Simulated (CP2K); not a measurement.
# ZrC (Fm-3m) in CP2K: single point with TASK

Aim: the single point of ZrC with TASK.

Everything below comes from runs of CP2K 2026.2. Logs are shortened: lines on timing, memory, paths and dates and some standing lists are left out, and cuts for length are marked.

## Step 1: The undisturbed crystal

The structure is cubic, space group Fm-3m (No. 225). Conventional cell: a = 4.730 Å, b = 4.730 Å, c = 4.730 Å, α = 90.00°, β = 90.00°, γ = 90.00°. Around Zr (site symmetry m-3m) lie 6 C at 2.36 to 2.37 Å. C (site symmetry m-3m) has 6 Zr at 2.36 to 2.37 Å as nearest neighbours.

## Step 2: Single point, TASK (volume scaled by 1.15; conventional cell)

zrc_scf.py reads:

```python
from ase.spacegroup import crystal
from ase.calculators.cp2k import CP2K

atoms = crystal(['Zr', 'C'],
                basis=[[0.5, 0.0, 0.0], [0.0, 0.0, 0.0]],
                spacegroup=225, setting=1,
                cellpar=[4.95557159, 4.95557159, 4.95557159, 90.0, 90.0, 90.0])

inp = """
&FORCE_EVAL
  &DFT
    BASIS_SET_FILE_NAME BASIS_MOLOPT
    POTENTIAL_FILE_NAME GTH_POTENTIALS
    &MGRID
      CUTOFF 675
      REL_CUTOFF 60
      NGRIDS 5
    &END MGRID
    &QS
      METHOD GPW
      EPS_DEFAULT 1.0E-9
    &END QS
    &KPOINTS
      SCHEME MONKHORST-PACK 4 4 4
      GAMMA_CENTERED T
    &END KPOINTS
    &SCF
      SCF_GUESS ATOMIC
      EPS_SCF 1.0E-6
      MAX_SCF 100
      ADDED_MOS 34
      CHOLESKY OFF
      EPS_EIGVAL 1.0E-7
      &DIAGONALIZATION ON
        ALGORITHM STANDARD
      &END DIAGONALIZATION
      &MIXING ON
        METHOD BROYDEN_MIXING
        ALPHA 0.4
        BETA 1.5
        NBUFFER 8
      &END MIXING
      &SMEAR ON
        METHOD FERMI_DIRAC
        ELECTRONIC_TEMPERATURE [K] 116.045
      &END SMEAR
    &END SCF
    &XC
      &XC_FUNCTIONAL
        &MGGA_X_TASK
        &END MGGA_X_TASK
        &LDA_C_PW
        &END LDA_C_PW
      &END XC_FUNCTIONAL
    &END XC
    &PRINT
      &KPOINTS ON
      &END KPOINTS
      &MULLIKEN ON
        &EACH
          QS_SCF 0
          GEO_OPT 0
          CELL_OPT 0
          MD 0
        &END EACH
        ADD_LAST NUMERIC
      &END MULLIKEN
      &MO ON
        ENERGIES T
        OCCUPATION_NUMBERS T
        &EACH
          QS_SCF 0
          GEO_OPT 0
          CELL_OPT 0
          MD 0
        &END EACH
        ADD_LAST NUMERIC
      &END MO
    &END PRINT
  &END DFT
  &SUBSYS
    &KIND Zr
      BASIS_SET DZVP-MOLOPT-SR-GTH-q12
      POTENTIAL GTH-PBE-q12
    &END KIND
    &KIND C
      BASIS_SET DZVP-MOLOPT-SR-GTH-q4
      POTENTIAL GTH-PBE-q4
    &END KIND
    &PRINT
      &ATOMIC_COORDINATES ON
      &END ATOMIC_COORDINATES
      &CELL ON
      &END CELL
    &END PRINT
  &END SUBSYS
  &PRINT
    &FORCES ON
    &END FORCES
  &END PRINT
&END FORCE_EVAL
"""
calc = CP2K(command='cp2k.psmp -s', label='zrc_scf', inp=inp, print_level='LOW', stress_tensor=True,
            basis_set=None, basis_set_file=None, pseudo_potential=None, potential_file=None,
            xc=None, cutoff=None, max_scf=None, uks=None, multiplicity=None, poisson_solver=None, force_eval_method='Quickstep')
atoms.calc = calc

print('energy (eV):', atoms.get_potential_energy())
print('forces (eV/A):')
print(atoms.get_forces())
print('stress (eV/A^3, Voigt):', atoms.get_stress())
```

Potentials or basis: GTH_POTENTIALS Zr GTH-PBE-q12, C GTH-PBE-q4; DZVP-MOLOPT-SR-GTH basis.

Command:

```console
> OMP_NUM_THREADS=1 python zrc_scf.py
```

Output:

```text
energy (eV): -5764.0917109795
forces (eV/A):
[[9.93098202e-06 9.62312936e-06 9.62308048e-06]
 [9.62343568e-06 9.93099180e-06 9.62346985e-06]
 [9.62308292e-06 9.62337628e-06 9.93106727e-06]
 [9.47510594e-06 9.47463768e-06 9.47490708e-06]
 [4.19318398e-04 4.19313355e-04 4.19321549e-04]
 [3.91633258e-04 3.96023796e-04 3.96022073e-04]
 [3.95995132e-04 3.91601376e-04 3.95998813e-04]
 [3.96018844e-04 3.96007471e-04 3.91619662e-04]]
stress (eV/A^3, Voigt): [1.39751945e-01 1.39751950e-01 1.39751890e-01 1.29117048e-09
 1.29116889e-09 1.29116973e-09]
```

cp2k_output:

```text

 CP2K| version string:                                       CP2K version 2026.2
 CP2K| Input file name                                               zrc_scf.inp

 GLOBAL| Force Environment number                                              1
 GLOBAL| Basis set file name                                        BASIS_MOLOPT
 GLOBAL| Potential file name                                      GTH_POTENTIALS
 GLOBAL| MM Potential file name                                     MM_POTENTIAL
 GLOBAL| Coordinate file name                                      __STD_INPUT__
 GLOBAL| Method name                                                        CP2K
 GLOBAL| Project name                                                    zrc_scf
 GLOBAL| Run type                                                   ENERGY_FORCE
 GLOBAL| FFT library                                                       FFTW3
[... 8 lines left out ...]
 GLOBAL| CPU model name                                                  UNKNOWN

 CELL| Volume [angstrom^3]:                                           121.697390
 CELL| Vector a [angstrom]:       4.956     0.000     0.000   |a| =     4.955572
 CELL| Vector b [angstrom]:       0.000     4.956     0.000   |b| =     4.955572
 CELL| Vector c [angstrom]:       0.000     0.000     4.956   |c| =     4.955572
 CELL| Angle (b,c), alpha [degree]:                                    90.000000
 CELL| Angle (a,c), beta  [degree]:                                    90.000000
 CELL| Angle (a,b), gamma [degree]:                                    90.000000
 CELL| Numerically orthorhombic:                                             YES
 CELL| Periodicity                                                           XYZ

 CELL_REF| Volume [angstrom^3]:                                       121.697390
 CELL_REF| Vector a [angstrom     4.956     0.000     0.000   |a| =     4.955572
 CELL_REF| Vector b [angstrom     0.000     4.956     0.000   |b| =     4.955572
 CELL_REF| Vector c [angstrom     0.000     0.000     4.956   |c| =     4.955572
 CELL_REF| Angle (b,c), alpha [degree]:                                90.000000
 CELL_REF| Angle (a,c), beta  [degree]:                                90.000000
 CELL_REF| Angle (a,b), gamma [degree]:                                90.000000
 CELL_REF| Numerically orthorhombic:                                         YES
 CELL_REF| Periodicity                                                       XYZ

[... 9 lines left out ...]

  Total number of            - Atomic kinds:                                   2
                             - Atoms:                                          8
                             - Shell sets:                                     8
                             - Shells:                                        52
                             - Primitive Cartesian functions:                 48
                             - Cartesian basis functions:                    180
                             - Spherical basis functions:                    156

  Maximum angular momentum of- Orbital basis functions:                        3
                             - Local part of the GTH pseudopotential:          2
                             - Non-local part of the GTH pseudopotential:      4

 MODULE QUICKSTEP: ATOMIC COORDINATES IN ANGSTROM

   Atom Kind Element         X             Y             Z       Z(eff)     Mass
      1    1 Zr   40      2.477786      0.000000      0.000000  12.0000  91.2240
      2    1 Zr   40      0.000000      2.477786      0.000000  12.0000  91.2240
      3    1 Zr   40      0.000000      0.000000      2.477786  12.0000  91.2240
      4    1 Zr   40      2.477786      2.477786      2.477786  12.0000  91.2240
      5    2 C     6      0.000000      0.000000      0.000000   4.0000  12.0107
[... 82 lines left out ...]

 Number of orbital functions:                                                156
 Number of independent orbital functions:                                    156

 SCF WAVEFUNCTION OPTIMIZATION

  Step     Update method      Time    Convergence         Total energy    Change
  ------------------------------------------------------------------------------
     1 NoMix/Diag. 0.40E+00    7.0     1.85091940      -212.3869405316 -2.12E+02
     2 Broy./Diag. 0.40E+00   11.0     0.07309371      -213.7031330174 -1.32E+00
     3 Broy./Diag. 0.40E+00   11.1     0.11693733      -213.0298301739  6.73E-01
     4 Broy./Diag. 0.40E+00   11.1     0.07791698      -212.2033758123  8.26E-01
     5 Broy./Diag. 0.40E+00   11.1     0.05665211      -211.8902110515  3.13E-01
     6 Broy./Diag. 0.40E+00   11.0     0.00626890      -211.7223505622  1.68E-01
     7 Broy./Diag. 0.40E+00   11.0     0.00312131      -211.7950604096 -7.27E-02
     8 Broy./Diag. 0.40E+00   11.0     0.00223872      -211.8185745261 -2.35E-02
     9 Broy./Diag. 0.40E+00   11.1     0.00030650      -211.8218108265 -3.24E-03
    10 Broy./Diag. 0.40E+00   11.1     0.00019604      -211.8262759140 -4.47E-03
    11 Broy./Diag. 0.40E+00   11.0     0.00006301      -211.8270903532 -8.14E-04
    12 Broy./Diag. 0.40E+00   11.0     0.00012385      -211.8266416169  4.49E-04
    13 Broy./Diag. 0.40E+00   11.0     0.00002253      -211.8265280559  1.14E-04
    14 Broy./Diag. 0.40E+00   11.0     0.00000699      -211.8264957449  3.23E-05
    15 Broy./Diag. 0.40E+00   11.0     0.00000375      -211.8264902105  5.53E-06
    16 Broy./Diag. 0.40E+00   11.0     0.00000084      -211.8264794885  1.07E-05

  *** SCF run converged in    16 steps ***

  Electronic density on regular grids:        -63.9999999995        0.0000000005
  Core density on regular grids:               63.9999999561       -0.0000000439
  Total charge density on r-space grids:       -0.0000000434
  Total charge density g-space grids:          -0.0000000434

  Overlap energy of the core charge distribution:               0.00000000000015
  Self energy of the core charge distribution:               -399.05620205121789
  Core Hamiltonian energy:                                     91.21949309657315
  Hartree energy:                                             126.80338515417482
  Exchange-correlation energy:                                -30.79314629812006
  Electronic entropic energy:                                  -0.00000938881582
  Fermi energy:                                                 0.36936243219664

  Total energy:                                              -211.82647948853895
  Total energy (extrapolated to T->0):                       -211.82647479413103

 MO| EIGENVALUES AND OCCUPATION NUMBERS FOR K POINT 1
 MO|
 MO|  Index      Eigenvalue [a.u.]        Eigenvalue [eV]             Occupation
 MO|      1              -1.579809             -42.988795               2.000000
 MO|      2              -1.578419             -42.950979               2.000000
 MO|      3              -1.578419             -42.950979               2.000000
 MO|      4              -1.578419             -42.950979               2.000000
 MO|      5              -0.712433             -19.386290               2.000000
 MO|      6              -0.712433             -19.386290               2.000000
[... 423 lines left out ...]
 MO|     65               1.058568              28.805103               0.000000
 MO|     66               1.062038              28.899515               0.000000
 MO| Sum:                                                              62.023557
 MO| E(Fermi):            0.369362 a.u.         10.050863 eV

 [... the levels of further k-points ...]

 !-----------------------------------------------------------------------------!
                     Mulliken Population Analysis

 #  Atom  Element  Kind  Atomic population                           Net charge
       1     Zr       1         11.372372                              0.627628
       2     Zr       1         11.372367                              0.627633
       3     Zr       1         11.372372                              0.627628
       4     Zr       1         11.372367                              0.627633
       5     C        2          4.627630                             -0.627630
       6     C        2          4.627631                             -0.627631
       7     C        2          4.627630                             -0.627630
       8     C        2          4.627631                             -0.627631
 # Total charge                             64.000000                  0.000000

 !-----------------------------------------------------------------------------!

 ENERGY| Total FORCE_EVAL ( QS ) energy [hartree]           -211.826481937289969

 FORCES| Atomic forces [hartree/bohr]
 FORCES|   Atom     x               y               z               |f|
 FORCES|      1  1.93126868E-07  1.87140087E-07  1.87139136E-07   3.27628533E-07
 FORCES|      2  1.87146044E-07  1.93127058E-07  1.87146708E-07   3.27636373E-07
 FORCES|      3  1.87139184E-07  1.87144888E-07  1.93128526E-07   3.27632280E-07
 FORCES|      4  1.84261489E-07  1.84252383E-07  1.84257622E-07   3.19142771E-07
 FORCES|      5  8.15444523E-06  8.15434715E-06  8.15450651E-06   1.41238922E-05
 FORCES|      6  7.61605494E-06  7.70143731E-06  7.70140381E-06   1.32901486E-05
 FORCES|      7  7.70087989E-06  7.61543493E-06  7.70095147E-06   1.32892082E-05
 FORCES|      8  7.70134101E-06  7.70111985E-06  7.61579054E-06   1.32897767E-05
 FORCES| Sum     3.19243947E-05  3.19240037E-05  3.19243243E-05
 FORCES| Total atomic force                                       5.52944072E-05

 STRESS| Analytical stress tensor [bar]
 STRESS|                        x                   y                   z
 STRESS|      x       -2.23907279610E+05  -2.06868178602E-03  -2.06868042961E-03
 STRESS|      y       -2.06868178602E-03  -2.23907288168E+05  -2.06868298948E-03
 STRESS|      z       -2.06868042961E-03  -2.06868298948E-03  -2.23907191647E+05
 STRESS| 1/3 Trace                                            -2.23907253141E+05
 STRESS| Determinant                                          -1.12254687806E+16

 STRESS| Eigenvectors and eigenvalues of the analytical stress tensor [bar]
 STRESS|                        1                   2                   3
 STRESS| Eigenvalues  -2.23907288705E+05  -2.23907279163E+05  -2.23907191556E+05
 STRESS|      x           0.227228824106      0.973569969258     -0.022990790664
 STRESS|      y           0.973505061452     -0.227707453397     -0.020909590976
 STRESS|      z           0.025592124237      0.017630389308      0.999516989625
```

cp2k_input:

```text
!!! Generated by ASE !!!
&FORCE_EVAL
   METHOD Quickstep
   STRESS_TENSOR ANALYTICAL
   &DFT
      BASIS_SET_FILE_NAME BASIS_MOLOPT
      POTENTIAL_FILE_NAME GTH_POTENTIALS
      &MGRID
         CUTOFF 675
         REL_CUTOFF 60
         NGRIDS 5
      &END MGRID
      &QS
         METHOD GPW
         EPS_DEFAULT 1.0E-9
      &END QS
      &KPOINTS
         SCHEME MONKHORST-PACK 4 4 4
         GAMMA_CENTERED T
      &END KPOINTS
      &SCF
         SCF_GUESS ATOMIC
         EPS_SCF 1.0E-6
         MAX_SCF 100
         ADDED_MOS 34
         CHOLESKY OFF
         EPS_EIGVAL 1.0E-7
         &DIAGONALIZATION ON
            ALGORITHM STANDARD
         &END DIAGONALIZATION
         &MIXING ON
            METHOD BROYDEN_MIXING
            ALPHA 0.4
            BETA 1.5
            NBUFFER 8
         &END MIXING
         &SMEAR ON
            METHOD FERMI_DIRAC
            ELECTRONIC_TEMPERATURE [K] 116.045
         &END SMEAR
      &END SCF
      &XC
         &XC_FUNCTIONAL
            &MGGA_X_TASK
            &END MGGA_X_TASK
            &LDA_C_PW
            &END LDA_C_PW
         &END XC_FUNCTIONAL
      &END XC
      &PRINT
         &KPOINTS ON
         &END KPOINTS
         &MULLIKEN ON
            ADD_LAST NUMERIC
            &EACH
               QS_SCF 0
               GEO_OPT 0
               CELL_OPT 0
               MD 0
            &END EACH
         &END MULLIKEN
         &MO ON
            ENERGIES T
            OCCUPATION_NUMBERS T
            ADD_LAST NUMERIC
            &EACH
               QS_SCF 0
               GEO_OPT 0
               CELL_OPT 0
               MD 0
            &END EACH
         &END MO
      &END PRINT
   &END DFT
   &SUBSYS
      &KIND Zr
         BASIS_SET DZVP-MOLOPT-SR-GTH-q12
         POTENTIAL GTH-PBE-q12
      &END KIND
      &KIND C
         BASIS_SET DZVP-MOLOPT-SR-GTH-q4
         POTENTIAL GTH-PBE-q4
      &END KIND
      &PRINT
         &ATOMIC_COORDINATES ON
         &END ATOMIC_COORDINATES
         &CELL ON
         &END CELL
      &END PRINT
      &COORD
         Zr 2.477785794999999958e+00 0.000000000000000000e+00 0.000000000000000000e+00
         Zr 0.000000000000000000e+00 2.477785794999999958e+00 0.000000000000000000e+00
         Zr 0.000000000000000000e+00 0.000000000000000000e+00 2.477785794999999958e+00
         Zr 2.477785794999999958e+00 2.477785794999999958e+00 2.477785794999999958e+00
         C 0.000000000000000000e+00 0.000000000000000000e+00 0.000000000000000000e+00
         C 0.000000000000000000e+00 2.477785794999999958e+00 2.477785794999999958e+00
         C 2.477785794999999958e+00 0.000000000000000000e+00 2.477785794999999958e+00
         C 2.477785794999999958e+00 2.477785794999999958e+00 0.000000000000000000e+00
      &END COORD
      &CELL
         PERIODIC XYZ
         A 4.955571589999999915e+00 0.000000000000000000e+00 0.000000000000000000e+00
         B 0.000000000000000000e+00 4.955571589999999915e+00 0.000000000000000000e+00
         C 0.000000000000000000e+00 0.000000000000000000e+00 4.955571589999999915e+00
      &END CELL
   &END SUBSYS
   &PRINT
      &FORCES ON
      &END FORCES
      &STRESS_TENSOR ON
      &END STRESS_TENSOR
   &END PRINT
&END FORCE_EVAL
&GLOBAL
   PROJECT zrc_scf
   PRINT_LEVEL LOW
&END GLOBAL
```

It took 4.2 min on 1 thread of Arm Neoverse V2, shared host; peak memory 0.76 GiB.

What came out:

```yaml
Free_energy: -5764.0917 eV
Pressure: -22.4 GPa
Band_gap_on_the_k_mesh: none (metal or under the smearing width)
Mulliken_charges: Zr +0.63; C -0.63 e
```

Caveat: Mulliken charges move with the basis; the potentials were made for another functional, which shifts forces and pressure; the basis of atomic orbitals isn't converged, which shifts pressures, moduli and gaps.
